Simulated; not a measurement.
# N vacancy in GaN, part 2 of 2

What does a N vacancy cost in GaN, and how do its neighbours move? It is set in a cell of 48 host atoms, in the charges +1, 0.

DFT PBE, scalar-relativistic, plane waves, PAW. The steps go on from the part before.

**10. The log goes on: N vacancy (site b), charge +0, atoms relaxed at the host's cell, started again with a moment of 3 muB**

The COD entry's cell or inner coordinates are ideal or old and differ from later refinements, so a difference from it is no clean test against experiment.

Output, continued, cut to the lines that bear on the results:

```text
    - { symbol: N, position: [0.04142172966227209, 0.375588299155817, 0.7067868571005965] }
    - { symbol: N, position: [0.7109858107188258, 0.049917907840566156, 0.37152555774028606] }
    - { symbol: N, position: [0.5429587220204112, 0.872875776217233, 0.7031791086440546] }
    - { symbol: N, position: [0.20407448886326127, 0.5398144417585857, 0.3723862547854951] }
[...]
    34      N      5.7263     0.0097
    35      N      5.7219     0.0380
    36      N      5.7273     0.0020
    37      N      5.7290     0.0032
    38      N      5.7119    -0.0018
    39      N      5.7282     0.0042
    40      N      5.7296     0.0035
    41      N      5.7302     0.0034
    42      N      5.7287     0.0027
    43      N      5.7234     0.0650
    44      N      5.7138     0.0088
    45      N      5.7211     0.0389
    46      N      5.7150     0.0098
  spilling = 0.002026 (of n_electrons = 427.000000)
```

It took 4.3 min on 8 threads of Intel Xeon at 2.50GHz (Skylake/Cascade Lake), shared host; peak memory 5.3 GiB.

Relaxation path:

```tsv
step	energy from step 1 (eV/cell)	largest force component (eV/Å)
1	0.0000	0.2214
2	-0.0141	0.1109
3	-0.0178	0.0291
4	-0.0181	0.0158
```

Step 1 is the start.

The atom that moved most is Ga13, by 0.04 Å.

The cell's moment is 1.00 μB; within the atoms' spheres the largest parts sit on N44 (0.05).

The maps below use the cell's axes, with the origin moved to put the defect at the centre.

Density in a lattice plane of the grid's cell (edges 8.30 and 8.30 Å, at 0.494 of the third edge), which holds N.

Values in e/Å³, 12 rows by 12 columns:
```
1.47 0.46 0.07 0.05 0.20 3.69 2.43 0.20 0.08 0.06 0.09 0.47
0.28 0.12 0.05 0.07 0.13 0.24 0.29 0.12 0.05 0.07 0.11 0.22
0.19 0.10 0.11 0.16 0.14 0.09 0.09 0.08 0.11 0.46 0.91 0.37
0.11 0.09 0.24 1.08 0.81 0.13 0.08 0.15 0.25 1.61 3.56 0.85
0.14 0.08 0.20 2.14 2.31 0.22 0.12 0.18 0.22 0.53 1.60 0.63
0.87 0.15 0.12 0.21 0.26 0.16 0.14 0.14 0.10 0.10 0.32 2.38
1.96 0.18 0.07 0.06 0.08 0.13 0.15 0.11 0.06 0.06 0.24 4.60
0.29 0.11 0.05 0.07 0.13 0.20 0.22 0.10 0.06 0.09 0.14 0.25
0.09 0.09 0.12 0.47 1.13 0.43 0.18 0.10 0.12 0.20 0.16 0.08
0.11 0.18 0.26 1.31 3.53 1.11 0.12 0.08 0.29 2.40 1.02 0.15
0.98 0.40 0.21 0.40 1.28 0.66 0.16 0.08 0.24 3.83 2.15 0.65
3.55 0.99 0.12 0.08 0.28 2.38 1.12 0.17 0.14 0.21 0.29 1.49
```
Columns run along the first of these edges and rows up along the second, over one cell in 12 and 12 even steps from the bottom left corner. Atoms in the plane (fractional): N at (0.99, 0.99), N at (0.33, 0.17), N at (0.82, 0.66).

ELF in the same plane.

Values, 12 rows by 12 columns:
```
0.81 0.63 0.08 0.06 0.18 0.10 0.12 0.16 0.10 0.06 0.10 0.63
0.24 0.15 0.03 0.09 0.18 0.17 0.23 0.14 0.03 0.07 0.14 0.17
0.17 0.13 0.14 0.14 0.16 0.07 0.12 0.11 0.13 0.65 0.77 0.41
0.14 0.11 0.26 0.18 0.22 0.19 0.14 0.20 0.29 0.79 0.09 0.74
0.15 0.06 0.16 0.14 0.14 0.30 0.35 0.27 0.23 0.65 0.81 0.61
0.21 0.17 0.16 0.20 0.25 0.46 0.54 0.42 0.20 0.13 0.23 0.12
0.13 0.15 0.09 0.06 0.13 0.32 0.45 0.36 0.09 0.07 0.18 0.09
0.23 0.14 0.03 0.08 0.20 0.21 0.24 0.20 0.05 0.11 0.20 0.18
0.11 0.12 0.15 0.64 0.78 0.55 0.19 0.14 0.13 0.16 0.17 0.07
0.15 0.17 0.22 0.81 0.04 0.78 0.16 0.09 0.22 0.12 0.20 0.16
0.77 0.47 0.16 0.56 0.80 0.63 0.16 0.07 0.17 0.10 0.13 0.63
0.06 0.78 0.16 0.09 0.21 0.12 0.19 0.18 0.19 0.18 0.23 0.81
```
Columns run along the first of these edges and rows up along the second, over one cell in 12 and 12 even steps from the bottom left corner. Atoms in the plane (fractional): N at (0.99, 0.99), N at (0.33, 0.17), N at (0.82, 0.66).

Both are smooth fields of the valence electrons: close to the nuclei they are not physical.

Spin density (up less down) in a lattice plane of the grid's cell (edges 8.30 and 8.30 Å, at 0.494 of the third edge), which holds N.

Values in e/Å³, 12 rows by 12 columns:
```
0.00 0.00 0.00 0.00 0.00 0.00 0.00 0.00 0.00 0.00 0.00 0.00
0.00 0.00 0.00 0.00 0.00 0.00 0.00 0.00 0.00 0.00 0.00 0.00
0.00 0.00 0.00 0.00 0.00 0.00 0.00 0.00 0.00 0.00 0.00 0.00
0.00 0.00 0.00 0.00 0.01 0.00 0.00 0.00 0.00 0.01 0.00 0.00
0.00 0.00 0.00 0.00 0.02 0.01 0.00 0.01 0.01 0.00 0.00 0.00
0.00 0.00 0.00 0.00 0.01 0.00 0.00 0.01 0.01 0.00 0.00 0.00
0.00 0.00 0.00 0.00 0.00 0.00 0.00 0.00 0.01 0.00 0.00 0.00
0.00 0.00 0.00 0.00 0.00 0.00 0.00 0.00 0.00 0.00 0.00 0.00
0.00 0.00 0.00 0.00 0.00 0.00 0.00 0.00 0.00 0.00 0.00 0.00
0.00 0.00 0.00 0.00 0.00 0.00 0.00 0.00 0.00 0.00 0.00 0.00
0.00 0.00 0.00 0.00 0.00 0.00 0.00 0.00 0.00 0.00 0.00 0.00
0.00 0.00 0.00 0.00 0.00 0.00 0.00 0.00 0.00 0.00 0.00 0.00
```
Columns run along the first of these edges and rows up along the second, over one cell in 12 and 12 even steps from the bottom left corner. Atoms in the plane (fractional): N at (0.99, 0.99), N at (0.33, 0.17), N at (0.82, 0.66).

Maxima of ELF outside the ion cores: 0.86 on the N–Ga line, 0.7 Å from N; 0.85 in the shell around N, 0.6 Å from N; 0.70 on the Ga–Ga line, 1.5 Å from Ga.

This start ends 37 meV below the first, with 1.00 μB against 0.00; the second stands.

**11. Charge state +1**

The start comes from the relaxed geometry of the nearest charge.

Input file input.yaml:

```yaml
crystal:
  lattice:
    - [3.2184289238, -5.5744824166, -5.2430304959]
    - [-6.4368578476, 0.0, -5.2430304959]
    - [3.2184289238, 5.5744824166, -5.2430304959]
  atoms:
    - { symbol: Ga, position: [0.3321857102, 0.5003735797, 0.1658437383] }
    - { symbol: Ga, position: [0.001738982, 0.1673147033, 0.8327506697] }
    - { symbol: Ga, position: [0.6676253247, 0.3334815091, -0.0007540758] }
    - { symbol: Ga, position: [0.1692651099, 0.8336942991, 0.0013910688] }
    - { symbol: Ga, position: [0.1672260555, 0.3325212049, 0.4998235337] }
    - { symbol: Ga, position: [0.83539354, 0.0023319577, 0.1650315415] }
    - { symbol: Ga, position: [0.5021900448, 0.6676770189, 0.8352141635] }
    - { symbol: Ga, position: [0.8331912657, 0.5020083008, 0.666901533] }
    - { symbol: Ga, position: [0.499589447, 0.1684183288, 0.3334143892] }
    - { symbol: Ga, position: [0.334635607, -0.0022449682, 0.6648349021] }
    - { symbol: Ga, position: [-0.0031658434, 0.6669988762, 0.3332123947] }
    - { symbol: Ga, position: [0.6662057294, 0.8398908043, 0.4864418973] }
    - { symbol: Ga, position: [0.65106837, 0.499864372, 0.3412773613] }
    - { symbol: Ga, position: [0.333514585, 0.1668619737, -0.0004188234] }
    - { symbol: Ga, position: [-0.0028024108, 0.3348361113, 0.1689625747] }
    - { symbol: Ga, position: [0.5091329181, 0.8377198499, 0.1755135235] }
    - { symbol: Ga, position: [0.5003251724, 0.3325486964, 0.6685034933] }
    - { symbol: Ga, position: [0.1679549828, -0.0022451404, 0.3336802897] }
    - { symbol: Ga, position: [0.8334877383, 0.6666512803, 0.0018416395] }
    - { symbol: Ga, position: [0.1660439486, 0.5001136807, 0.8337732947] }
    - { symbol: Ga, position: [0.8361238615, 0.1693503783, 0.5004347412] }
    - { symbol: Ga, position: [0.6686202231, -0.0006486474, 0.8302931646] }
    - { symbol: Ga, position: [0.3447391408, 0.6542325845, 0.4935880384] }
    - { symbol: Ga, position: [0.0026117216, 0.8317829131, 0.6654686172] }
    - { symbol: "N", position: [0.2054781325, 0.3748003494, 0.041613675] }
    - { symbol: "N", position: [0.8652915456, 0.5423305266, 0.2126092158] }
    - { symbol: "N", position: [0.3743621186, 0.0424596185, 0.2084230714] }
    - { symbol: "N", position: [0.3757576794, 0.5400798437, 0.7123620856] }
    - { symbol: "N", position: [0.0432002376, 0.2066929908, 0.3743905584] }
    - { symbol: "N", position: [0.710331935, 0.8759575355, 0.0394849711] }
    - { symbol: "N", position: [0.0421621799, 0.7079346202, 0.8756181843] }
    - { symbol: "N", position: [0.7081128003, 0.3746733608, 0.5445985135] }
    - { symbol: "N", position: [0.5421708008, 0.2059671358, 0.8747430593] }
    - { symbol: "N", position: [0.2142632687, 0.8673076724, 0.5380976411] }
    - { symbol: "N", position: [0.8778403507, 0.0405595444, 0.7065675928] }
    - { symbol: "N", position: [0.5389732155, 0.373934587, 0.2048673469] }
    - { symbol: "N", position: [0.2093569538, 0.0404289117, 0.8731580829] }
    - { symbol: "N", position: [0.8758702266, 0.2093457524, 0.0396354184] }
    - { symbol: "N", position: [0.3792370446, 0.710351019, 0.0464670654] }
    - { symbol: "N", position: [0.3748670575, 0.2075500365, 0.5417911612] }
    - { symbol: "N", position: [0.0412361163, 0.8742780984, 0.2076245583] }
    - { symbol: "N", position: [0.7092059282, 0.5416713392, 0.8751513472] }
    - { symbol: "N", position: [0.0414217297, 0.3755882992, 0.7067868571] }
    - { symbol: "N", position: [0.7109858107, 0.0499179078, 0.3715255577] }
    - { symbol: "N", position: [0.542958722, 0.8728757762, 0.7031791086] }
    - { symbol: "N", position: [0.2040744889, 0.5398144418, 0.3723862548] }
    - { symbol: "N", position: [0.8712597959, 0.7098910797, 0.5396782435] }
  host:
    lattice:
      - [3.2184289238, 0.0, 0.0]
      - [-1.6092144619, 2.7872412083, 0.0]
      - [0.0, 0.0, 5.2430304959]
    atoms:
      - { symbol: Ga, position: [0.3333333333, 0.6666666667, -0.000868312] }
      - { symbol: Ga, position: [0.6666666667, 0.3333333333, 0.499131688] }
      - { symbol: "N", position: [0.3333333333, 0.6666666667, 0.375868312] }
      - { symbol: "N", position: [0.6666666667, 0.3333333333, 0.875868312] }
total_charge: 1
basis:
  ecutwfc: 420
  xc_grid: 2
kpoints:
  mp_grid: { grid: [2, 2, 2], shift: [0.5, 0.5, 0.5] }
hamiltonian:
  xc: pbe
scf:
  occupations: { method: gaussian, width: 0.01 }
output:
  forces: true
  stress: false
  eigenvalues: true
  charged_corrections:
    defect_position: [0.54137723, 0.7080439, 0.37471056]
    epsilon: [[10.494, 0.0, 0.0], [0.0, 10.494, 0.0], [0.0, 0.0, 11.691]]
  write_density: true
  write_potential: true
  elf: true
  volumetric_format: npy
relax:
  adjacent_minimum: "off"
  f_tol: 0.025
  max_steps: 60
```

Run with:

```console
> dft run input.yaml --threads 8 --pin off --max-ram 22528MiB --backend cpu --events-out ev --progress --plain --runs-dir out
```

Standard output, cut to the lines that bear on the results:

```text
Warning: RAYON_NUM_THREADS=8 ignored (pool sized by the plan → 8); use --threads N
[...]
[... 4 set-up lines as earlier in the session ...]
[...]
Crystal: 47 atoms, lattice volume = 564.394 Å³
[...]
relax step   4: F+E_penalty+E_count = -99653.92598800 eV  Δ(F+E_penalty+E_count) = -8.843e-4 eV  max|allowed force component| = 2.973e-2 eV/Å  Δτ_max = 0.0071 Å  (6 SCF iters, accepted)
[...]
relax step   5: F+E_penalty+E_count = -99653.92613293 eV  Δ(F+E_penalty+E_count) = -1.449e-4 eV  max|allowed force component| = 5.832e-3 eV/Å  Δτ_max = 0.0041 Å  (6 SCF iters, accepted)
SCF converged after 6 iterations
Free energy (F): -99653.926133 eV
[...]
E sigma→0 (E₀):  -99653.926133 eV
Fermi energy:    10.335197 eV
[...]
```

**12. More of the same log: N vacancy (site b), charge +1, atoms relaxed at the host's cell**

The log, continued, cut to the lines that bear on the results:

```text
[...]
--- Forces (eV/Å), atoms counted from 1 ---
  atom   1  Ga    -0.00063202    -0.00073981    -0.00007886
  atom   2  Ga     0.00008791     0.00016953    -0.00027711
  atom   3  Ga     0.00023208     0.00166395     0.00007310
  atom   4  Ga     0.00173638    -0.00103762    -0.00023188
  atom   5  Ga    -0.00128686    -0.00048187     0.00049023
  atom   6  Ga     0.00006173    -0.00017889     0.00059172
[...]
  F (periodic)     = -99653.926133  (uncorrected; the corrections below are reported, never added to it)
[...]
  F Makov-Payne    = -99653.698775  (F + E_corr1; no measured alignment; for a localised charge, not one spread in a band: unchecked)
  no potential alignment in this run, which stands beside a crystal: run the host's input off dft write-host-input, and read the two finished runs by dft place-levels (neither reads a slab, a wire or a sheet, whose cell leaves a vacuum)
--- Band table (eV) ---
[...]
```

**13. More of the same log: N vacancy (site b), charge +1, atoms relaxed at the host's cell**

The log, continued, cut to the lines that bear on the results:

```text
[...]
--- Relaxed structure (5 steps of the walk, 5 accepted, 0 SCFs on fresh bases) ---
  F+E_penalty+E_count = -99653.92613293 eV   max|allowed force component| = 5.832e-3 eV/Å
  atoms:
    - { symbol: Ga, position: [0.3333239346902032, 0.4995493722248222, 0.1659454650059045] }
    - { symbol: Ga, position: [0.0008731293098951376, 0.16709808721467348, 0.8334784583146029] }
[...]
    - { symbol: N, position: [0.04160598528172604, 0.37468203359776714, 0.7071744493818442] }
    - { symbol: N, position: [0.707266875591297, 0.0403348505485559, 0.3735800868583615] }
    - { symbol: N, position: [0.5409655574769396, 0.8735020230279168, 0.7067470883710274] }
    - { symbol: N, position: [0.2097694722860347, 0.5420075309716579, 0.37402589487896554] }
    - { symbol: N, position: [0.8741295953552007, 0.7071844555466911, 0.5398851658804424] }
```

It took 2.7 min on 8 threads of Intel Xeon at 2.50GHz (Skylake/Cascade Lake), shared host; peak memory 3 GiB.

Step by step:

```tsv
step	energy from step 1 (eV/cell)	largest force component (eV/Å)
1	0.0000	1.2855
2	-0.4183	0.3690
3	-0.4698	0.0559
4	-0.4707	0.0297
5	-0.4708	0.0058
```

Step 1 is the start.

The largest move, 0.15 Å, is shared by several atoms, Ga13 among them.

The maps below use the cell's axes, with the origin moved to put the defect at the centre.

Density in a lattice plane of the grid's cell (edges 8.30 and 8.30 Å, at 0.493 of the third edge), which holds N.

Ten even steps from ' ' (0.05 e/Å³) to '@' (16.09 e/Å³):
```
....                ==@@::                    ..
                    ..::                        
                                                
                                                
                                                
                                      ......    
            --==..                    ..::..    
            ==##..                      ....    
                                                
                                            ....
::                                          ++@@
..                                          ..::
                                                
                                                
                                                
              ......                            
              ..::..                ::==..      
                ..                  --##..      
..                                    ..      ..
::..                ....                      ::
```
Columns run along the first of these edges and rows up along the second, over one cell in 24 and 20 even steps from the bottom left corner. Atoms in the plane (fractional): N at (0.99, 0.99), N at (0.33, 0.16), N at (0.83, 0.66).

ELF in the same plane.

Ten even steps from '0' (0.03) to '9' (0.83):
```
688510011200021111102698
986200011210121000000268
442000012112221000000123
110000111111221000244311
111111111100111014789842
101222222110111127976984
100122001222222227951795
100111000235542225898984
110112212247864322478632
221122222469986310122210
021111112468886310011100
121000001245664200011210
221000001222332000012122
221000245422221000112111
011014789852211111111100
011127975884101222222100
221126961795100122001222
873114899984100111000258
898311478632110112212499
079610022210221121122795
```
Columns run along the first of these edges and rows up along the second, over one cell in 24 and 20 even steps from the bottom left corner. Atoms in the plane (fractional): N at (0.99, 0.99), N at (0.33, 0.16), N at (0.83, 0.66).

Both are smooth fields of the valence electrons: close to the nuclei they are not physical.

Outside the cores ELF peaks at 0.86 on the N–Ga line, 0.7 Å from N; 0.85 in the shell around N, 0.6 Å from N; 0.80 between the atoms, 1.9 Å from Ga.

**14. Energies of the defect**

| charge | E(defect cell) - E(host) (eV) | image and alignment correction (eV) | over the neutral state, Fermi level at the valence top (eV) | formation energy (eV) | moment over the host's (μB) | largest move (Å) | neighbours |
| --- | --- | --- | --- | --- | --- | --- | --- |
| +1 | 376.134 | 0.032 | -2.220 | 1.41 | 0.00 | 0.05 | 1 Ga at 1.97 Å, 2 Ga at 1.98 Å, 1 Ga at 2.02 Å |
| 0 | 387.646 | 0.000 | 0.000 | 3.63 | 1.00 | 0.14 | 1 Ga at 1.89 Å, 2 Ga at 1.91 Å, 1 Ga at 1.93 Å |

Atoms are taken from and returned to the elements' standard states: N -384.013 eV an atom at this level. Charged cells are corrected for image charges with the static dielectric tensor and aligned with the host's potential at far atoms (dft place-levels); the valence top of the host lies at 9.261 eV on the runs' scale, and no band-filling term is added.

```tsv
Fermi level (eV)	charge +1	charge 0
0.00	1.41	3.63
0.43	1.84	3.63
0.86	2.27	3.63
1.28	2.70	3.63
1.71	3.12	3.63
```

**15. Summary of results**

The summary covers parts 1 to 2.

| quantity | value |
| --- | --- |
| formation energy, neutral | 3.63 eV |
| moment, neutral | 1.00 μB |
| nearest atoms after relaxation, one image of each, neutral | 1 Ga at 1.89 Å, 2 Ga at 1.91 Å, 1 Ga at 1.93 Å |
| level (+1/0) above the valence top | 2.22 eV (outside the gap) |

**Reading.** Forming the neutral defect takes 3.63 eV with the elements as reservoirs. That is the N-rich limit, where a vacancy costs most; where N is scarce it costs less. The neutral defect changes the cell's moment by 1.00 μB. Spin was allowed in some charges only (not in +1): their moments are zero by construction, and levels between the two kinds of run can be off. Among the charges computed the stable one is +1 at the valence top and stays so across the gap of 1.71 eV. In charge 0 the extra carrier would gain by moving to a band edge of the host at this level and cell size; a small cell and a semilocal functional both favour that, so a real bound level isn't ruled out. Levels are placed in the host's Kohn-Sham gap, which is usually too small at this level and squeezes them. A cell of 48 sites leaves finite-size errors of tenths of an eV, or more where the defect fills or empties host bands. Other minima may exist. Where the defect's electrons or holes spill into a band, band filling in so small a cell adds more. Starting moments were lost in some runs.

A log calls its force constants unconverged on the k mesh, so modes and the static dielectric constant formed from them are rough.
